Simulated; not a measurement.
An input for the program (AgO):

The input input.yaml:

```yaml
crystal:
  lattice:
    - [0.0, 2.2353891823, 2.2353891823]
    - [2.2353891823, 0.0, 2.2353891823]
    - [2.2353891823, 2.2353891823, 0.0]
  atoms:
    - { symbol: Ag, position: [0.0, 0.0, 0.0] }
    - { symbol: O, position: [0.75, 0.75, 0.75] }
kpoints:
  mp_grid: { grid: [10, 10, 10] }
scf:
  occupations: { method: fermi_dirac, width: 0.1 }
  algorithm: direct_min
hamiltonian:
  xc: pbesol
  dispersion: vv10
  pseudopotentials: { kind: all_electron, lapw: { basis_error: 0.001 } }
  hubbard:
    sites: [{ species: Ag, l: d, u_eff: 6 }]
    double_counting: fll
    projectors: ortho-atomic
output:
  forces: true
  stress: true
  eigenvalues: true
  populations: true
  hubbard: {}
```

Potentials or basis: all-electron LAPW, scalar-relativistic.

Launch:

```bash
$ dft run input.yaml --threads 1 --pin off --max-ram 2560MiB --backend cpu --events-out ev --progress --plain --runs-dir out
```

What does the program do with it?

The run stopped without a result. It printed:

Output:

```text
Error: YAML parse error: error: line 16 column 15: hamiltonian.dispersion: `vv10` is not `none`, `rvv10`, `d3bj`, `d3bjatm`, `d4` or a map `{method: …, s8: …, a1: …, a2_bohr: …}` (numbers without units, a2 in bohr) or `{method: …, functional: …}`
  --> <input>:16:15
   |
14 | hamiltonian:
15 |   xc: pbesol
16 |   dispersion: vv10
   |               ^ hamiltonian.dispersion: `vv10` is not `none`, `rvv10`, `d3bj`, `d3bjatm`, `d4` or a map `{method: …, s8: …, a1: …, a2_bohr: …}` (numbers without units, a2 in bohr) or `{method: …, functional: …}`
17 |   pseudopotentials: { kind: all_electron, lapw: { basis_error: 0.001 } }
18 |   hubbard:
   |
```

Cost: the run behind this (2 atoms in its input) lasted 0.02 s of wall time on one thread of Arm Neoverse V2. The host was shared, so the time is rough. The program was a development build.
